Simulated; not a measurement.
# Band table of Ni$_{3}$Sn

```
Ni Sn
1.0
     0.00000    2.99000    2.99000
     2.99000    0.00000    2.99000
     2.99000    2.99000    0.00000
Ni Sn
3 1
Direct
  0.50000 0.50000 0.50000
  0.25000 0.25000 0.25000
  0.75000 0.75000 0.75000
  0.00000 0.00000 0.00000
```

Atoms are numbered in the order listed.

The geometry is COD entry 1522848, unchecked; take it as a test cell.

Spin–orbit coupling is left out, though it moves levels of the heavy atoms by tenths of an eV or more.

Method: DFT, PBE, all-electron LAPW, scalar-relativistic.

Sampling and basis: a Γ-centred 12×12×12 k mesh, Fermi–Dirac smearing of 0.05 eV, basis error target 1 meV/atom, spin-polarised from start moments Ni1 1.5, Ni2 1.5, Ni3 1.5 μB (the moments died away, and the run ended non-magnetic).

Path points, in fractions of the reciprocal vectors: Γ (0.000, 0.000, 0.000), X (0.500, 0.000, 0.500), U (0.625, 0.250, 0.625), K (0.375, 0.375, 0.750), L (0.500, 0.500, 0.500), W (0.500, 0.250, 0.750). Levels in eV from the Fermi level; bands 17 to 47, counted from the lowest band of the run. The gap is zero.

```
# k(1/Å) point b17 b18 b19 b20 b21 b22 b23 b24 b25 b26 b27 b28 b29 b30 b31 b32 b33 b34 b35 b36 b37 b38 b39 b40 b41 b42 b43 b44 b45 b46 b47
0.000 Γ -21.29 -21.29 -21.29 -21.24 -21.24 -10.98 -3.39 -3.39 -3.39 -2.88 -2.88 -2.00 -2.00 -2.00 -0.83 -0.83 -0.83 -0.64 -0.64 -0.56 -0.56 3.22 3.94 3.94 3.94 5.04 5.04 5.04 6.38 6.74 6.74
0.131 - -21.29 -21.29 -21.29 -21.24 -21.24 -10.92 -3.52 -3.37 -3.37 -2.86 -2.83 -2.04 -2.00 -2.00 -0.90 -0.88 -0.88 -0.64 -0.60 -0.58 -0.56 2.87 3.52 3.52 4.36 4.74 5.34 5.34 6.32 6.88 7.07
0.263 - -21.29 -21.29 -21.29 -21.24 -21.23 -10.72 -3.83 -3.31 -3.31 -2.81 -2.74 -2.16 -1.99 -1.99 -1.02 -1.01 -1.01 -0.64 -0.63 -0.56 -0.55 2.39 2.78 2.78 4.31 4.46 5.87 5.87 6.13 7.88 7.91
0.394 - -21.30 -21.29 -21.29 -21.24 -21.23 -10.40 -4.23 -3.22 -3.22 -2.72 -2.69 -2.37 -1.97 -1.97 -1.19 -1.19 -1.11 -0.71 -0.65 -0.55 -0.55 1.83 2.02 2.02 3.72 3.97 6.55 6.55 7.10 8.99 8.99
0.525 - -21.30 -21.28 -21.28 -21.24 -21.23 -9.97 -4.64 -3.10 -3.10 -2.71 -2.62 -2.61 -1.95 -1.95 -1.38 -1.38 -1.15 -0.81 -0.65 -0.58 -0.55 1.10 1.31 1.31 3.16 3.74 7.38 7.38 8.41 10.21 10.21
0.657 - -21.30 -21.28 -21.28 -21.24 -21.23 -9.44 -5.06 -2.95 -2.95 -2.88 -2.86 -2.48 -1.95 -1.95 -1.53 -1.53 -1.15 -0.93 -0.66 -0.63 -0.55 0.38 0.67 0.67 2.88 3.59 8.34 8.34 9.82 11.50 11.50
0.788 - -21.31 -21.27 -21.27 -21.24 -21.22 -8.86 -5.47 -3.15 -3.09 -2.79 -2.79 -2.35 -2.00 -2.00 -1.57 -1.57 -1.13 -1.06 -0.68 -0.66 -0.57 -0.10 0.14 0.14 2.76 3.51 9.40 9.40 11.19 12.60 12.79
0.919 - -21.31 -21.27 -21.27 -21.25 -21.22 -8.33 -5.84 -3.46 -3.22 -2.64 -2.64 -2.25 -2.10 -2.10 -1.52 -1.52 -1.16 -1.10 -0.73 -0.66 -0.59 -0.32 -0.24 -0.24 2.70 3.46 10.54 10.54 12.29 12.97 13.27
1.051 X -21.31 -21.27 -21.27 -21.25 -21.22 -8.08 -6.03 -3.58 -3.27 -2.57 -2.57 -2.20 -2.15 -2.15 -1.48 -1.48 -1.20 -1.09 -0.75 -0.66 -0.60 -0.39 -0.39 -0.37 2.69 3.45 11.40 11.40 12.37 12.37 12.78
1.097 - -21.31 -21.27 -21.27 -21.25 -21.22 -8.08 -6.02 -3.59 -3.31 -2.58 -2.54 -2.22 -2.15 -2.14 -1.49 -1.48 -1.19 -1.09 -0.75 -0.65 -0.60 -0.39 -0.39 -0.37 2.71 3.47 11.31 11.33 12.13 12.26 12.97
1.144 - -21.31 -21.27 -21.27 -21.25 -21.22 -8.08 -6.00 -3.66 -3.37 -2.61 -2.47 -2.24 -2.15 -2.10 -1.50 -1.50 -1.15 -1.10 -0.75 -0.62 -0.60 -0.40 -0.39 -0.36 2.78 3.57 11.06 11.13 11.76 12.00 13.22
1.190 - -21.31 -21.27 -21.27 -21.25 -21.22 -8.07 -5.96 -3.81 -3.40 -2.66 -2.38 -2.27 -2.14 -2.07 -1.53 -1.52 -1.11 -1.11 -0.76 -0.60 -0.56 -0.41 -0.39 -0.35 2.86 3.75 10.74 10.85 11.36 11.67 13.38
1.236 - -21.31 -21.27 -21.27 -21.25 -21.22 -8.06 -5.90 -4.02 -3.40 -2.72 -2.30 -2.29 -2.12 -2.02 -1.55 -1.54 -1.14 -1.06 -0.76 -0.60 -0.48 -0.42 -0.39 -0.34 2.92 4.02 10.39 10.52 10.95 11.31 13.39
1.283 - -21.30 -21.27 -21.27 -21.24 -21.22 -8.05 -5.83 -4.26 -3.37 -2.79 -2.31 -2.23 -2.11 -1.98 -1.57 -1.57 -1.17 -1.01 -0.77 -0.59 -0.43 -0.39 -0.37 -0.33 2.97 4.39 10.03 10.16 10.55 10.94 13.24
1.329 - -21.30 -21.27 -21.27 -21.24 -21.22 -8.04 -5.75 -4.50 -3.33 -2.86 -2.33 -2.17 -2.09 -1.94 -1.61 -1.58 -1.20 -0.96 -0.78 -0.58 -0.44 -0.39 -0.31 -0.24 3.00 4.82 9.67 9.79 10.15 10.57 12.99
1.376 - -21.30 -21.28 -21.27 -21.24 -21.22 -8.05 -5.64 -4.74 -3.29 -2.94 -2.34 -2.12 -2.07 -1.89 -1.65 -1.58 -1.24 -0.92 -0.79 -0.56 -0.46 -0.39 -0.28 -0.09 3.03 5.31 9.31 9.41 9.77 10.21 12.67
1.422 U -21.30 -21.28 -21.27 -21.24 -21.22 -8.06 -5.53 -4.96 -3.23 -3.01 -2.35 -2.09 -2.05 -1.84 -1.69 -1.57 -1.28 -0.88 -0.80 -0.53 -0.48 -0.39 -0.25 0.08 3.05 5.85 8.96 9.05 9.40 9.85 12.33
1.503 - -21.30 -21.28 -21.27 -21.24 -21.23 -8.08 -5.48 -5.01 -3.33 -2.96 -2.35 -2.09 -2.05 -1.82 -1.71 -1.57 -1.30 -0.85 -0.80 -0.52 -0.49 -0.39 -0.22 0.13 3.22 6.14 8.06 8.86 9.43 10.23 12.09
1.583 - -21.30 -21.28 -21.27 -21.24 -21.23 -8.10 -5.47 -4.95 -3.51 -2.88 -2.34 -2.14 -2.05 -1.78 -1.71 -1.57 -1.30 -0.82 -0.78 -0.54 -0.52 -0.39 -0.18 0.09 3.67 6.48 7.07 8.29 9.74 10.87 11.84
1.663 - -21.29 -21.29 -21.27 -21.24 -21.23 -8.12 -5.49 -4.84 -3.67 -2.83 -2.31 -2.20 -2.05 -1.75 -1.70 -1.59 -1.29 -0.79 -0.76 -0.56 -0.56 -0.38 -0.13 0.02 4.33 6.11 6.87 7.77 9.98 11.17 12.02
1.744 - -21.29 -21.29 -21.27 -21.24 -21.23 -8.12 -5.51 -4.78 -3.74 -2.81 -2.27 -2.25 -2.05 -1.74 -1.69 -1.60 -1.29 -0.78 -0.74 -0.58 -0.57 -0.38 -0.09 -0.04 4.94 5.40 7.29 7.30 10.09 11.13 12.59
1.824 - -21.29 -21.29 -21.27 -21.24 -21.23 -8.12 -5.49 -4.84 -3.67 -2.83 -2.31 -2.20 -2.05 -1.75 -1.70 -1.59 -1.29 -0.79 -0.76 -0.56 -0.56 -0.38 -0.13 0.02 4.33 6.11 6.87 7.77 9.98 11.17 12.02
1.905 - -21.30 -21.28 -21.27 -21.24 -21.23 -8.10 -5.47 -4.95 -3.51 -2.88 -2.34 -2.14 -2.05 -1.78 -1.71 -1.57 -1.30 -0.82 -0.78 -0.54 -0.52 -0.39 -0.18 0.09 3.67 6.48 7.07 8.29 9.74 10.87 11.84
1.985 - -21.30 -21.28 -21.27 -21.24 -21.23 -8.08 -5.48 -5.01 -3.33 -2.96 -2.35 -2.09 -2.05 -1.82 -1.71 -1.57 -1.30 -0.85 -0.80 -0.52 -0.49 -0.39 -0.22 0.13 3.22 6.14 8.06 8.86 9.43 10.23 12.09
2.066 K -21.30 -21.28 -21.27 -21.24 -21.22 -8.06 -5.53 -4.96 -3.23 -3.01 -2.35 -2.09 -2.05 -1.84 -1.69 -1.57 -1.28 -0.88 -0.80 -0.53 -0.48 -0.39 -0.25 0.08 3.05 5.85 8.96 9.05 9.40 9.85 12.33
2.205 - -21.29 -21.28 -21.28 -21.24 -21.23 -8.26 -5.39 -5.11 -3.20 -3.05 -2.36 -2.02 -2.02 -1.83 -1.70 -1.56 -1.40 -0.82 -0.78 -0.54 -0.39 -0.36 -0.10 0.69 3.13 7.63 7.99 8.02 8.37 8.83 11.24
2.344 - -21.29 -21.29 -21.28 -21.23 -21.23 -8.71 -5.42 -4.60 -3.35 -2.88 -2.34 -2.09 -1.99 -1.96 -1.60 -1.55 -1.43 -0.80 -0.71 -0.60 -0.40 -0.06 0.14 1.39 3.24 7.06 7.15 7.49 7.90 9.66 10.16
2.484 - -21.29 -21.29 -21.28 -21.23 -21.23 -9.28 -5.13 -4.05 -3.46 -2.74 -2.29 -2.23 -2.16 -1.90 -1.64 -1.40 -1.40 -0.75 -0.65 -0.64 -0.41 0.38 0.49 2.13 3.41 6.28 6.48 6.74 7.08 9.16 11.72
2.623 - -21.29 -21.29 -21.29 -21.23 -21.23 -9.85 -4.69 -3.58 -3.51 -2.69 -2.34 -2.33 -2.22 -1.92 -1.51 -1.34 -1.25 -0.70 -0.66 -0.61 -0.44 0.89 0.99 2.88 3.66 5.68 6.01 6.14 6.38 8.28 11.22
2.762 - -21.29 -21.29 -21.29 -21.24 -21.23 -10.33 -4.22 -3.51 -3.34 -2.72 -2.52 -2.26 -2.15 -1.96 -1.28 -1.26 -1.11 -0.65 -0.65 -0.59 -0.48 1.44 1.66 3.49 3.95 5.33 5.65 5.81 5.84 7.56 9.45
2.901 - -21.29 -21.29 -21.29 -21.24 -21.23 -10.69 -3.79 -3.47 -3.33 -2.79 -2.69 -2.11 -2.07 -1.99 -1.10 -1.05 -0.99 -0.63 -0.61 -0.57 -0.53 2.07 2.51 3.83 4.08 5.27 5.32 5.39 6.06 7.02 7.89
3.041 - -21.29 -21.29 -21.29 -21.24 -21.24 -10.91 -3.50 -3.42 -3.37 -2.85 -2.83 -2.03 -2.02 -2.00 -0.92 -0.88 -0.88 -0.63 -0.60 -0.57 -0.56 2.76 3.43 3.93 4.02 5.05 5.13 5.31 6.50 6.67 6.91
3.180 Γ -21.29 -21.29 -21.29 -21.24 -21.24 -10.98 -3.39 -3.39 -3.39 -2.88 -2.88 -2.00 -2.00 -2.00 -0.83 -0.83 -0.83 -0.64 -0.64 -0.56 -0.56 3.22 3.94 3.94 3.94 5.04 5.04 5.04 6.38 6.74 6.74
3.294 - -21.29 -21.29 -21.29 -21.24 -21.24 -10.93 -3.45 -3.40 -3.40 -2.85 -2.85 -2.01 -2.01 -2.01 -0.89 -0.86 -0.86 -0.62 -0.62 -0.57 -0.57 2.86 3.82 3.82 3.88 5.12 5.15 5.15 6.55 6.72 6.72
3.408 - -21.29 -21.29 -21.29 -21.24 -21.24 -10.79 -3.65 -3.42 -3.42 -2.77 -2.77 -2.05 -2.03 -2.03 -1.06 -0.95 -0.95 -0.60 -0.60 -0.57 -0.57 2.16 3.59 3.59 3.70 5.27 5.27 5.44 6.57 6.82 6.82
3.521 - -21.29 -21.29 -21.29 -21.23 -21.23 -10.54 -4.00 -3.44 -3.44 -2.66 -2.66 -2.14 -2.06 -2.06 -1.25 -1.06 -1.06 -0.61 -0.61 -0.56 -0.56 1.47 3.37 3.37 3.52 5.13 5.13 5.77 6.77 7.23 7.23
3.635 - -21.29 -21.29 -21.29 -21.23 -21.23 -10.21 -4.50 -3.45 -3.45 -2.54 -2.54 -2.26 -2.08 -2.08 -1.38 -1.18 -1.18 -0.63 -0.63 -0.55 -0.55 0.86 3.21 3.21 3.39 4.83 4.83 5.87 7.38 7.91 7.91
3.749 - -21.29 -21.29 -21.29 -21.23 -21.23 -9.81 -5.13 -3.45 -3.45 -2.43 -2.43 -2.36 -2.09 -2.09 -1.46 -1.30 -1.30 -0.65 -0.65 -0.56 -0.56 0.36 3.12 3.12 3.31 4.50 4.50 5.84 8.30 8.73 8.73
3.862 - -21.29 -21.28 -21.28 -21.23 -21.23 -9.36 -5.79 -3.44 -3.44 -2.41 -2.36 -2.36 -2.07 -2.07 -1.49 -1.41 -1.41 -0.66 -0.66 -0.57 -0.57 -0.04 3.08 3.08 3.26 4.19 4.19 5.80 9.40 9.67 9.67
3.976 - -21.29 -21.28 -21.28 -21.23 -21.23 -8.94 -6.36 -3.44 -3.44 -2.43 -2.32 -2.32 -2.03 -2.03 -1.51 -1.48 -1.48 -0.68 -0.68 -0.58 -0.58 -0.29 3.09 3.09 3.24 3.98 3.98 5.77 10.64 10.70 10.70
4.090 L -21.29 -21.28 -21.28 -21.23 -21.23 -8.74 -6.61 -3.44 -3.44 -2.43 -2.31 -2.31 -2.02 -2.02 -1.51 -1.51 -1.51 -0.68 -0.68 -0.59 -0.59 -0.38 3.10 3.10 3.23 3.89 3.89 5.76 11.70 11.71 11.71
4.183 - -21.29 -21.28 -21.28 -21.23 -21.23 -8.72 -6.58 -3.49 -3.43 -2.47 -2.32 -2.31 -2.01 -2.00 -1.52 -1.52 -1.50 -0.68 -0.67 -0.60 -0.59 -0.38 2.46 2.70 3.51 4.11 4.40 6.06 10.90 11.03 11.73
4.276 - -21.29 -21.28 -21.28 -21.23 -21.23 -8.66 -6.48 -3.65 -3.40 -2.57 -2.31 -2.31 -1.97 -1.96 -1.55 -1.55 -1.46 -0.69 -0.65 -0.64 -0.58 -0.39 1.77 2.02 3.68 4.35 5.35 6.80 10.06 10.20 11.80
4.369 - -21.29 -21.29 -21.28 -21.23 -21.23 -8.55 -6.31 -3.90 -3.36 -2.70 -2.30 -2.30 -1.94 -1.91 -1.59 -1.58 -1.41 -0.71 -0.69 -0.63 -0.57 -0.39 1.17 1.35 3.91 4.57 6.42 7.78 9.29 9.40 11.91
4.461 - -21.29 -21.29 -21.28 -21.24 -21.23 -8.42 -6.09 -4.19 -3.37 -2.82 -2.29 -2.28 -1.95 -1.84 -1.63 -1.61 -1.36 -0.73 -0.73 -0.60 -0.57 -0.39 0.66 0.76 4.20 4.81 7.56 8.53 8.68 8.91 12.06
4.554 - -21.29 -21.29 -21.27 -21.24 -21.23 -8.27 -5.81 -4.50 -3.50 -2.86 -2.28 -2.26 -2.00 -1.76 -1.65 -1.64 -1.32 -0.76 -0.75 -0.58 -0.57 -0.39 0.24 0.29 4.55 5.08 7.89 7.89 8.86 10.03 12.28
4.647 - -21.29 -21.29 -21.27 -21.24 -21.23 -8.12 -5.51 -4.78 -3.74 -2.81 -2.27 -2.25 -2.05 -1.74 -1.69 -1.60 -1.29 -0.78 -0.74 -0.58 -0.57 -0.38 -0.09 -0.04 4.94 5.40 7.29 7.30 10.09 11.13 12.59
4.740 - -21.29 -21.29 -21.27 -21.24 -21.23 -8.01 -5.21 -4.98 -4.03 -2.74 -2.26 -2.26 -2.08 -1.75 -1.74 -1.52 -1.26 -0.77 -0.71 -0.61 -0.60 -0.37 -0.30 -0.23 5.33 5.75 6.76 6.79 11.33 11.94 13.09
4.833 W -21.29 -21.29 -21.27 -21.24 -21.23 -7.97 -5.05 -5.05 -4.18 -2.71 -2.26 -2.26 -2.09 -1.76 -1.76 -1.48 -1.24 -0.75 -0.68 -0.65 -0.65 -0.36 -0.36 -0.30 5.55 5.99 6.49 6.49 12.19 12.19 12.95
4.899 - -21.29 -21.29 -21.27 -21.24 -21.23 -7.97 -5.27 -4.81 -4.16 -2.71 -2.28 -2.24 -2.10 -1.79 -1.74 -1.48 -1.23 -0.77 -0.69 -0.66 -0.61 -0.37 -0.35 -0.30 5.09 5.85 6.51 7.17 12.02 12.37 12.91
4.964 - -21.30 -21.28 -21.27 -21.24 -21.22 -7.98 -5.47 -4.56 -4.10 -2.70 -2.30 -2.22 -2.10 -1.84 -1.72 -1.48 -1.22 -0.82 -0.72 -0.64 -0.56 -0.40 -0.35 -0.31 4.51 5.26 7.24 7.90 11.87 12.55 12.81
5.030 - -21.30 -21.28 -21.27 -21.24 -21.22 -8.00 -5.64 -4.30 -4.00 -2.69 -2.31 -2.22 -2.11 -1.89 -1.70 -1.48 -1.19 -0.88 -0.74 -0.62 -0.52 -0.43 -0.35 -0.32 3.98 4.74 8.01 8.66 11.73 12.69 12.72
5.096 - -21.30 -21.28 -21.27 -21.24 -21.22 -8.03 -5.78 -4.03 -3.89 -2.67 -2.30 -2.25 -2.13 -1.95 -1.67 -1.48 -1.16 -0.96 -0.75 -0.61 -0.48 -0.48 -0.35 -0.34 3.53 4.29 8.80 9.45 11.61 12.58 12.88
5.161 - -21.31 -21.27 -21.27 -21.25 -21.22 -8.05 -5.89 -3.77 -3.77 -2.64 -2.32 -2.29 -2.14 -2.01 -1.61 -1.48 -1.13 -1.04 -0.75 -0.60 -0.53 -0.44 -0.36 -0.36 3.17 3.93 9.61 10.26 11.52 12.49 12.99
5.227 - -21.31 -21.27 -21.27 -21.25 -21.22 -8.07 -5.97 -3.67 -3.53 -2.61 -2.42 -2.26 -2.15 -2.07 -1.55 -1.48 -1.12 -1.11 -0.75 -0.60 -0.59 -0.41 -0.37 -0.36 2.90 3.67 10.40 11.07 11.46 12.42 13.05
5.293 - -21.31 -21.27 -21.27 -21.25 -21.22 -8.08 -6.02 -3.60 -3.35 -2.58 -2.52 -2.23 -2.15 -2.12 -1.50 -1.48 -1.18 -1.09 -0.75 -0.64 -0.60 -0.40 -0.38 -0.37 2.74 3.50 11.08 11.42 11.85 12.38 12.99
5.358 X -21.31 -21.27 -21.27 -21.25 -21.22 -8.08 -6.03 -3.58 -3.27 -2.57 -2.57 -2.20 -2.15 -2.15 -1.48 -1.48 -1.20 -1.09 -0.75 -0.66 -0.60 -0.39 -0.39 -0.37 2.69 3.45 11.40 11.40 12.37 12.37 12.78
```

The run behind this (4 atoms in its input) took 6.5 min (wall time) on one thread (processor not recorded). The program was a development build.
